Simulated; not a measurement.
Runs of the program on CuS. Symmetry: F-43m, No. 216, cubic system. The conventional cell has a = 5.160 Å, b = 5.160 Å, c = 5.160 Å, α = 90.00°, β = 90.00°, γ = 90.00°. Cu (site symmetry -43m) has 4 S at 2.23 Å as nearest neighbours. S (site symmetry -43m) is surrounded by 4 Cu at 2.23 Å. Measurements of this composition are mostly on another form, of space group No. 194.

```tsv
screening (1/Å)	gap on the mesh (eV)	pressure (GPa)
0.6	none	2.4
0.1	none	0.9
0.4	none	(a)
0.15	none	1.0
0.2	none	1.2
0.3	none	(b)
```

Alike in all rows: task single point; level HSE06 form with a typed share of exact exchange; potentials or basis built-in PAW; no spin polarisation; cell as given; k mesh 5 × 5 × 5; cutoff (eV) 420; smearing fermi-dirac 0.05 eV; the mesh is coarse, so values aren't converged.

Task: Fill in the values left out.

Result: (a) 1.9; (b) 1.6.

Caveats: all runs use coarse meshes; the run has no spin polarisation; the PAW data sets come from PBE, with cores solved anew for the run's functional, which leaves a small shift of forces and pressure; the thresholds are loose for stress.

A gap of «none» marks a metal or a gap under the smearing width.

Timing: 6 timed runs behind this (inputs of 2 atoms) took 8.9 to 10 s of wall time each (median 9.8 s), on 2 threads of Intel Xeon 6975P-C (Granite Rapids). Launch command: `dft run input.yaml --threads 2 --pin off --max-ram 5632MiB --backend cpu --events-out ev --progress --plain --runs-dir out`. The hosts were shared with other jobs. The program was a development build.
